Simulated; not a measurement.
## NbPd$_{3}$ (I4/mmm)

Computed with DFT PBEsol, scalar-relativistic, plane waves, PAW.

Cutoff 420 eV; k points 16×16×16 on the computed 4-atom cell (Γ-centred); Gaussian smearing, width 0.10 eV; no spin polarisation.

The structure is relaxed at this level of theory with its symmetry kept. Whether it is the stable form of this composition wasn't checked.

It takes space group I4/mmm (No. 139, tetragonal). Conventional cell: a = 3.877 Å, b = 3.877 Å, c = 7.966 Å, α = 90.00°, β = 90.00°, γ = 90.00°. Nb (site symmetry 4/mmm) has 12 Pd at 2.74 to 2.78 Å as nearest neighbours. Pd (site symmetry -4m2) has 8 Pd at 2.74 to 2.78 Å and 4 Nb at 2.78 Å as nearest neighbours. Pd (site symmetry 4/mmm) has 4 Nb at 2.74 Å and 8 Pd at 2.78 Å as nearest neighbours.

- Volume per atom: 14.97 Å³
- Formation energy from the elements' standard states (uncorrected): -0.467 eV/atom
- Kohn–Sham band gap: none (metal)
- Density of states at the Fermi level: 1.84 states/eV per cell
- Löwdin character within 0.5 eV of the Fermi level: Nb 4d 56 %, Pd 4d 27 %, unprojected 14 %
- Bulk modulus: 227 GPa
- Its pressure derivative: 4.9
- Bader charges (e): Nb (1 in the cell) 1.40, Pd (2 in the cell) -0.46, Pd (1 in the cell) -0.49

Cost: 11 of the runs behind this took 1 s to 3.4 min of wall time each (median 1.7 min), on 1 to 4 threads of Arm Neoverse V1 or Arm Neoverse V2 (where recorded). Some hosts were shared with other jobs. The program was a development build.
